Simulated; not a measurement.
# Cu3Pt: the cost of one run

Method: DFT PBE, scalar-relativistic, plane waves, PAW.

1 further run of the same task is left out (set aside as unsound or not needed).

### Step 1. The structure to begin with

It takes space group Pm-3m (No. 221, cubic). Conventional cell: a = 3.710 Å, b = 3.710 Å, c = 3.710 Å, α = 90.00°, β = 90.00°, γ = 90.00°. Around Cu (site symmetry 4/mmm) lie 8 Cu at 2.62 Å and 4 Pt at 2.62 Å. Pt (site symmetry m-3m) is surrounded by 12 Cu at 2.62 Å.

As a file:

```cif
data_structure
_symmetry_space_group_name_H-M 'P 1'
_symmetry_Int_Tables_number 1
_cell_length_a 3.7100
_cell_length_b 3.7100
_cell_length_c 3.7100
_cell_angle_alpha 90.000
_cell_angle_beta 90.000
_cell_angle_gamma 90.000
_cell_volume 51.06
loop_
_atom_site_label
_atom_site_type_symbol
_atom_site_fract_x
_atom_site_fract_y
_atom_site_fract_z
_atom_site_occupancy
Cu1 Cu 0.00000 0.50000 0.50000 1
Cu2 Cu 0.50000 0.00000 0.50000 1
Cu3 Cu 0.50000 0.50000 0.00000 1
Pt1 Pt 0.00000 0.00000 0.00000 1
```

The structure comes from the Crystallography Open Database.

### Step 2. Another functional, on a distorted cell: LDA

Against the listed cell: strain xx, yy, zz, yz, xz, xy = -2.7, -2.7, -2.7, +0.0, +0.0, +0.0 %.

The input, input.yaml:

```yaml
crystal:
  lattice:
    - [3.6116479, 0.0, 0.0]
    - [0.0, 3.6116479, 0.0]
    - [0.0, 0.0, 3.6116479]
  atoms:
    - { symbol: Cu, position: [0.0, 0.5, 0.5] }
    - { symbol: Cu, position: [0.5, 0.0, 0.5] }
    - { symbol: Cu, position: [0.5, 0.5, 0.0] }
    - { symbol: Pt, position: [0.0, 0.0, 0.0] }
basis:
  ecutwfc: 420
kpoints:
  mp_grid: { grid: [12, 12, 12] }
hamiltonian:
  xc: lda
scf:
  occupations: { method: gaussian, width: 0.1 }
output:
  forces: true
  stress: true
  eigenvalues: true
```

What time and memory should one allow on 1 thread of an Arm CPU, shared host?

About 7.5 s, with a peak of 0.4 GiB.
